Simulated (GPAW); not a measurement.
# K2Se (Fm-3m) in GPAW: notebook

One crystal, K2Se, is run at these levels: PBEsol; tasks: dielectric tensor, band structure.

All numbers are computed with GPAW 26.7.0; they aren't measurements. Logs are shortened: lines on timing, memory, paths and dates and some standing lists are left out, and cuts for length are marked. The log counts tension as positive stress, the text compression.

### 1 The structure

Symmetry: Fm-3m, No. 225, cubic system. Conventional cell: a = 7.676 Å, b = 7.676 Å, c = 7.676 Å, α = 90.00°, β = 90.00°, γ = 90.00°. Around Se (site symmetry m-3m) lie 8 K at 3.32 Å. K (site symmetry -43m) is surrounded by 4 Se at 3.32 Å.

### 2 Dielectric tensor, PBEsol

Contents of run.py:

```python
import numpy as np
from ase import Atoms
from ase.dft.bandgap import bandgap
from ase.io import write
from gpaw import GPAW, PW, setup_paths
from gpaw.response.df import DielectricFunction

setup_paths.insert(0, '.')

atoms = Atoms(['Se', 'K', 'K'],
              cell=[[0.0, 3.838, 3.838],
                    [3.838, 0.0, 3.838],
                    [3.838, 3.838, 0.0]],
              scaled_positions=[[0.0, 0.0, 0.0],
                                [0.75, 0.75, 0.75],
                                [0.25, 0.25, 0.25]],
              pbc=True)

calc = GPAW(mode=PW(450),
            xc='PBEsol',
            kpts={'size': (5, 5, 5), 'gamma': True},
            occupations={'name': 'fermi-dirac', 'width': 0.001},
            nbands=22,
            convergence={'density': 1e-06},
            maxiter=150,
            txt='gpaw.txt')
atoms.calc = calc
energy = atoms.get_potential_energy()
calc.write('gs.gpw')
write('result.traj', atoms)
print(f'Energy: {energy:.6f} eV')
print('Fermi level:', round(calc.get_fermi_level(), 4), 'eV')
print(f'Gap: {bandgap(calc)[0]:.4f} eV, direct: {bandgap(calc, direct=True)[0]:.4f} eV')

for size in [(11, 11, 11), (15, 15, 15)]:
    name = 'x'.join(str(n) for n in size)
    dense = calc.fixed_density(kpts={'size': size, 'gamma': True},
                               nbands=48, convergence={'bands': 42, 'eigenstates': 1e-7},
                               update_fermi_level=True, txt=f'dense-{name}.txt')
    dense.write(f'{name}.gpw', mode='all')
    df = DielectricFunction(f'{name}.gpw', frequencies=np.array([0.0]), hilbert=False, eta=0.001,
                            ecut=80, nbands=42, intraband=False, txt=f'df-{name}.txt')
    for xc in ['RPA', 'ALDA_X', 'Bootstrap']:
        for direction in ['x', 'y', 'z', [0, 1, 1], [1, 0, 1], [1, 1, 0]]:
            e0, e = df.get_macroscopic_dielectric_constant(xc=xc, direction=direction)
            print(f'{name} {xc} {direction}: {e0:.4f} without, {e:.4f} with local fields')
```

Potentials or basis: PAW data sets generated in the run's folder for this functional, pw.

Launch:

```bash
$ gpaw-setup -f PBEsol K Se
$ OMP_NUM_THREADS=1 python run.py
```

gpaw.txt:

```text
__  _  _
 | _ |_)|_||  |
 |__||  | ||/\| - 26.7.0

Input parameters:
  mode=PW(ecut=450.00000000000006),
  convergence={'density': 1e-06},
  kpts=MonkhorstPack(size=(5, 5, 5), gamma=True),
  maxiter=150,
  nbands=22,
  occupations=Occupations(name='fermi-dirac', width=0.001),
  xc=XC(name='PBEsol')

Diagonalizing LCAO Hamiltonian
Converting LCAO to pw mode

                         K

             K

       Se

Atoms  # Å, Bohr magnetons
|   | symbol |        x |        y |        z |    initial magnetic moments |
|---|--------|----------|----------|----------|-----------------------------|
| 0 |     Se | 0.000000 | 0.000000 | 0.000000 | ( 0.0000,  0.0000,  0.0000) |
| 1 |      K | 5.757000 | 5.757000 | 5.757000 | ( 0.0000,  0.0000,  0.0000) |
| 2 |      K | 1.919000 | 1.919000 | 1.919000 | ( 0.0000,  0.0000,  0.0000) |

Unit cell  # Å
| periodic |        x |        y |        z |  lengths |    angles |
|----------|----------|----------|----------|----------|-----------|
|      yes | 0.000000 | 3.838000 | 3.838000 | 5.427752 | 60.000000 |
|      yes | 3.838000 | 0.000000 | 3.838000 | 5.427752 | 60.000000 |
|      yes | 3.838000 | 3.838000 | 0.000000 | 5.427752 | 60.000000 |

Number of symmetries: 48
Symmetry operations  # r_c * U_cc + t_c -> r_c
|    | kind |            matrix            |
|----|------|------------------------------|
|  0 |  σ   |  1, 0, 0,  1, 0,-1,  1,-1, 0 |
|  1 |  C2  |  1, 0, 0,  1,-1, 0,  1, 0,-1 |
|  2 |  E   |  1, 0, 0,  0, 1, 0,  0, 0, 1 |
|  3 |  σ   |  1, 0, 0,  0, 0, 1,  0, 1, 0 |
|  4 |  C4  |  1, 0,-1,  1, 0, 0,  1,-1, 0 |
|  5 |  S6  |  1, 0,-1,  1,-1, 0,  1, 0, 0 |
|  6 |  σ   |  1, 0,-1,  0, 1,-1,  0, 0,-1 |
|  7 |  C3  |  1, 0,-1,  0, 0,-1,  0, 1,-1 |
|  8 |  S6  |  1,-1, 0,  1, 0, 0,  1, 0,-1 |
|  9 |  C4  |  1,-1, 0,  1, 0,-1,  1, 0, 0 |
| 10 |  C3  |  1,-1, 0,  0,-1, 1,  0,-1, 0 |
| 11 |  σ   |  1,-1, 0,  0,-1, 0,  0,-1, 1 |
| 12 |  σ   |  0, 1, 0,  1, 0, 0,  0, 0, 1 |
| 13 |  C4  |  0, 1, 0,  0, 1,-1, -1, 1, 0 |
| 14 |  C3  |  0, 1, 0,  0, 0, 1,  1, 0, 0 |
| 15 |  S6  |  0, 1, 0, -1, 1, 0,  0, 1,-1 |
| 16 |  C2  |  0, 1,-1,  1, 0,-1,  0, 0,-1 |
| 17 |  σ   |  0, 1,-1,  0, 1, 0, -1, 1, 0 |
| 18 |  S4  |  0, 1,-1,  0, 0,-1,  1, 0,-1 |
| 19 |  C4  |  0, 1,-1, -1, 1, 0,  0, 1, 0 |
| 20 |  C3  |  0, 0, 1,  1, 0, 0,  0, 1, 0 |
| 21 |  σ   |  0, 0, 1,  0, 1, 0,  1, 0, 0 |
| 22 |  S6  |  0, 0, 1,  0,-1, 1, -1, 0, 1 |
| 23 |  C4  |  0, 0, 1, -1, 0, 1,  0,-1, 1 |
| 24 |  S4  |  0, 0,-1,  1, 0,-1,  0, 1,-1 |
| 25 |  C3  |  0, 0,-1,  0, 1,-1,  1, 0,-1 |
| 26 |  C2  |  0, 0,-1,  0,-1, 0, -1, 0, 0 |
| 27 |  S6  |  0, 0,-1, -1, 0, 0,  0,-1, 0 |
| 28 |  S4  |  0,-1, 1,  1,-1, 0,  0,-1, 0 |
| 29 |  C4  |  0,-1, 1,  0, 0, 1, -1, 0, 1 |
| 30 |  C2  |  0,-1, 1,  0,-1, 0,  1,-1, 0 |
| 31 |  σ   |  0,-1, 1, -1, 0, 1,  0, 0, 1 |
| 32 |  C3  |  0,-1, 0,  1,-1, 0,  0,-1, 1 |
| 33 |  S6  |  0,-1, 0,  0, 0,-1, -1, 0, 0 |
| 34 |  S4  |  0,-1, 0,  0,-1, 1,  1,-1, 0 |
| 35 |  C2  |  0,-1, 0, -1, 0, 0,  0, 0,-1 |
| 36 |  C2  | -1, 1, 0,  0, 1, 0,  0, 1,-1 |
| 37 |  S6  | -1, 1, 0,  0, 1,-1,  0, 1, 0 |
| 38 |  S4  | -1, 1, 0, -1, 0, 1, -1, 0, 0 |
| 39 |  C3  | -1, 1, 0, -1, 0, 0, -1, 0, 1 |
| 40 |  S6  | -1, 0, 1,  0, 0, 1,  0,-1, 1 |
| 41 |  C2  | -1, 0, 1,  0,-1, 1,  0, 0, 1 |
| 42 |  C3  | -1, 0, 1, -1, 1, 0, -1, 0, 0 |
| 43 |  S4  | -1, 0, 1, -1, 0, 0, -1, 1, 0 |
| 44 |  C2  | -1, 0, 0,  0, 0,-1,  0,-1, 0 |
| 45 |  i   | -1, 0, 0,  0,-1, 0,  0, 0,-1 |
| 46 |  σ   | -1, 0, 0, -1, 1, 0, -1, 0, 1 |
| 47 |  C2  | -1, 0, 0, -1, 0, 1, -1, 1, 0 |

BZ-sampling:
  Number of BZ points: 125
  Number of IBZ points: 10

  Monkhorst-Pack size: [5, 5, 5]
  Monkhorst-Pack shift: [0, 0, 0]

K-points  # in reciprocal-cell coordinates
|   |                                coordinates |     weight |
|---|--------------------------------------------|------------|
| 0 | (  0.00000000,   0.00000000,   0.00000000) | 0.00800000 |
| 1 | (  0.20000000,   0.20000000,   0.00000000) | 0.04800000 |
| 2 | (  0.20000000,   0.20000000,   0.20000000) | 0.06400000 |
| 3 | (  0.40000000,   0.20000000,  -0.20000000) | 0.19200000 |
| 4 | (  0.40000000,   0.20000000,   0.20000000) | 0.09600000 |
| 5 | (  0.40000000,   0.40000000,  -0.40000000) | 0.19200000 |
| 6 | (  0.40000000,   0.40000000,  -0.20000000) | 0.09600000 |
| 7 | (  0.40000000,   0.40000000,   0.00000000) | 0.04800000 |
| 8 | (  0.40000000,   0.40000000,   0.20000000) | 0.19200000 |
| 9 | (  0.40000000,   0.40000000,   0.40000000) | 0.06400000 |

Plane wave coefficients: 2469
Cutoff: 450.00000000000006 eV

Spin-components: 1 (collinear spins)
Bands:           22
Projectors:      15
Spin-degeneracy: 2
Datatype:        complex128

Parallelization:
  kpt:    1
  domain: 1
  band:   1

Density:
  Valence electrons: 24.0
  Components: 1
  Grid points: [27 27 27]
  Charge: 0.0  # |e|

Potential:
  Grid points: [27 27 27]

species:
  Se:
    name:    Selenium
    Z:       34.0
    valence: 6
    core:    28
    charge:  0.0  # [|e|]
    compensation charges:
      type: gauss
      rc: 0.27  # [Å]
      lmax: 2
    cutoffs:
      filter: 1.77  # [Å]
      core: 2.67  # [Å]
    projectors
    | kind |    occ | energy [eV] | rcut [Å] |
    |------|--------|-------------|----------|
    |   4s |  2.000 |     -17.281 |    0.847 |
    |   4p |  4.000 |      -6.511 |    1.005 |
    |    s |        |       9.930 |    0.847 |
    |    p |        |      20.700 |    1.005 |
    |    d |        |       0.000 |    0.847 |

    Using partial waves for Se as LCAO basis

  K:
    name:    Potassium
    Z:       19.0
    valence: 9
    core:    10
    charge:  0.0  # [|e|]
    compensation charges:
      type: gauss
      rc: 0.35  # [Å]
      lmax: 2
    cutoffs:
      filter: 1.91  # [Å]
      core: 1.27  # [Å]
    projectors
    | kind |    occ | energy [eV] | rcut [Å] |
    |------|--------|-------------|----------|
    |   3s |  2.000 |     -35.262 |    1.122 |
    |   4s |  1.000 |      -2.301 |    1.122 |
    |   3p |  6.000 |     -18.797 |    1.106 |
    |    p |        |       8.414 |    1.106 |
    |    d |        |       0.000 |    0.937 |

    Using partial waves for K as LCAO basis

Reference energy: -98779.182723  # eV

eigensolver:
  PPCG
  Converge bands: occupied
  niter=2

density mixing:
  MSR1-Mixer
  Pratt-step length: 0.05
  Maximum mixing coefficient: 0.75
  Old densities: 10
  SVD Regularization: 0.005
  Good broyden scale: 1.0
  Trust region scale: 1.0
  Backstep threshold: 4.0
  History deletion threshold: 6.0
  Fourier metric: weight=20.0, sigma=0.015

occupation numbers:
  Fermi-Dirac:
    width: 0.0010  # eV

poisson solver:
  ecut: 3600.0000000000005  # eV

xc functional:
  name: PBEsol with 2 nearest neighbor stencil

convergence criteria:
- Maximum integral of absolute [dens]ity change: 1e-06 electrons / valence electron
- Maximum [total energy] change in last 3 cyles: 0.0005 eV / valence electron
- Maximum integral of absolute [eigenst]ate change: 4e-08 eV^2 / valence electron
maximum number of iterations: 150

SCF iterations
|iter     | |      energy | eigst |  dens |
|---------|-|-------------|-------|-------|
|iter:   1| |  -10.598916 | -0.21 |       |
|iter:   2| |  -10.411179 | -2.17 | -1.10 |
|iter:   3| |   -9.703408 | -1.55 | -1.14 |
|iter:   4| |   -9.690612 | -2.81 | -1.58 |
|iter:   5| |   -9.691433 | -3.70 | -1.92 |
|iter:   6| |   -9.691755c| -4.97 | -2.55 |
|iter:   7| |   -9.691787c| -6.14 | -3.31 |
|iter:   8| |   -9.691793c| -6.99 | -3.77 |
|iter:   9| |   -9.691793c| -7.52c| -4.61 |
|iter:  10| |   -9.691793c| -7.96c| -5.03 |
|iter:  11| |   -9.691793c| -8.55c| -6.20c|

Converged in 11 steps
Energy contributions relative to reference atoms: (reference = -98779.182723)

Energy contributions:
  Kinetic:           1.270147
  Coulomb:           0.958236
  Zero:             -1.399240
  External:          0.000000
  Xc:              -10.520936
  Entropy:          -0.000000
  Spinorbit:         0.000000
  ----------------------------
  Free energy:      -9.691793
  Extrapolated:     -9.691793

dipole moment: (-28.263809, -28.263809, -28.263809)  # |e|*Ang

Fermi level: 1.599
Eigenvalues  # (at kpt = [0.000, 0.000, 0.000])
| band index |      eig [eV] | occ [0-2] |
|------------|---------------|-----------|
|          0 |       -27.980 |     2.000 |
|        ... |               |           |
|          4 |       -11.653 |     2.000 |
|          5 |       -11.472 |     2.000 |
|          6 |       -11.472 |     2.000 |
|          7 |       -11.472 |     2.000 |
|          8 |        -8.868 |     2.000 |
|          9 |         1.018 |     2.000 |
[... 8 lines left out ...]
|         18 |         8.812 |     0.000 |
|         19 |         8.812 |     0.000 |
|        ... |               |           |
|         21 |        10.793 |     0.000 |

Gap: 2.066 eV
Transition (v -> c):
  (s=0, k=6, n=11, [0.40, 0.40, -0.20]) -> (s=0, k=0, n=12, [0.00, 0.00, 0.00])
Direct/indirect transitions are different
Direct gap: 2.197 eV
Transition at: (s=0, k=0, n=11, [0.00, 0.00, 0.00])
# Writing to gs.gpw (mode='')
```

Run time: 6.4 min. Hardware: 1 thread of Intel Xeon 6975P-C (Granite Rapids), shared host; peak memory 1.8 GiB.

What came out:

```yaml
Free_energy: -9.6918 eV
Band_gap_on_the_k_mesh: 2.07 eV, indirect (least direct gap 2.20 eV)
Electronic_dielectric_tensor_diagonal: 3.01
```

Electronic dielectric tensor:
```
3.01 0.00 0.00
0.00 3.01 0.00
0.00 0.00 3.01
```

Caveat: the long-wavelength limit can be off by a per cent or two; an odd mesh through Γ misses points on the zone boundary, where band edges often lie.

### 3 Band structure, PBEsol

Contents of run.py:

```python
from ase import Atoms
from ase.dft.bandgap import bandgap
from ase.io import write
from ase.units import GPa
from gpaw import GPAW, PW, setup_paths

setup_paths.insert(0, '.')

atoms = Atoms(['Se', 'K', 'K'],
              cell=[[0.0, 3.838, 3.838],
                    [3.838, 0.0, 3.838],
                    [3.838, 3.838, 0.0]],
              scaled_positions=[[0.0, 0.0, 0.0],
                                [0.75, 0.75, 0.75],
                                [0.25, 0.25, 0.25]],
              pbc=True)

calc = GPAW(mode=PW(600),
            xc='PBEsol',
            kpts={'size': (6, 6, 6), 'gamma': True},
            occupations={'name': 'fermi-dirac', 'width': 0.05},
            nbands=22,
            convergence={'density': 1e-05, 'energy': 1e-05},
            maxiter=150,
            txt='gpaw.txt')
atoms.calc = calc
energy = atoms.get_potential_energy()
forces = atoms.get_forces()
stress = atoms.get_stress()
calc.write('gs.gpw')
write('result.traj', atoms)
print(f'Energy: {energy:.6f} eV')
print('Forces (eV/A):')
print(forces.round(4))
print('Stress (GPa):', (stress / GPa).round(3))
print('Fermi level:', round(calc.get_fermi_level(), 4), 'eV')
print(f'Gap: {bandgap(calc)[0]:.4f} eV, direct: {bandgap(calc, direct=True)[0]:.4f} eV')

path = atoms.cell.bandpath('GXWKGLUWLK,UX', npoints=60, eps=1e-4)
bs_calc = calc.fixed_density(kpts=path, symmetry='off', nbands=41,
                             convergence={'bands': 'CBM+6.0', 'eigenstates': 1e-6}, txt='bands.txt')
bs = bs_calc.band_structure()
bs.write('bs.json')
print(f'Gap on the path: {bandgap(bs_calc)[0]:.4f} eV')
```

Potentials or basis: PAW data sets generated in the run's folder for this functional, pw.

Launch:

```bash
$ gpaw-setup -f PBEsol K Se
$ OMP_NUM_THREADS=1 python run.py
```

It took 73 s on 1 thread of Intel Xeon Platinum 8375C at 2.90GHz (Ice Lake), shared host; peak memory 0.43 GiB.

It converged, with:

| Quantity | Value |
| --- | --- |
| Free energy | -9.7300 eV |
| Pressure | -0.4 GPa |
| Band gap on the k mesh | 2.06 eV, indirect (least direct gap 2.20 eV) |
| Band gap along the path | 2.06 eV, indirect (least direct gap 2.20 eV) |

Levels at the corners of the path, in eV from the valence-band top:
```csv
point,band 10,band 11,band 12,band 13,band 14,band 15
Γ,-0.13,-0.13,-0.13,2.06,5.28,5.28
X,-0.77,0.00,0.00,3.29,4.90,6.36
W,-0.40,-0.40,-0.02,3.53,5.49,5.49
K,-0.57,-0.23,0.00,3.54,5.10,6.09
Γ,-0.13,-0.13,-0.13,2.06,5.28,5.28
L,-0.67,-0.03,-0.03,4.45,4.62,5.49
U,-0.57,-0.23,0.00,3.54,5.10,6.09
W,-0.40,-0.40,-0.02,3.53,5.49,5.49
L,-0.67,-0.03,-0.03,4.45,4.62,5.49
K,-0.57,-0.23,0.00,3.54,5.10,6.09
U,-0.57,-0.23,0.00,3.54,5.10,6.09
X,-0.77,0.00,0.00,3.29,4.90,6.36
```
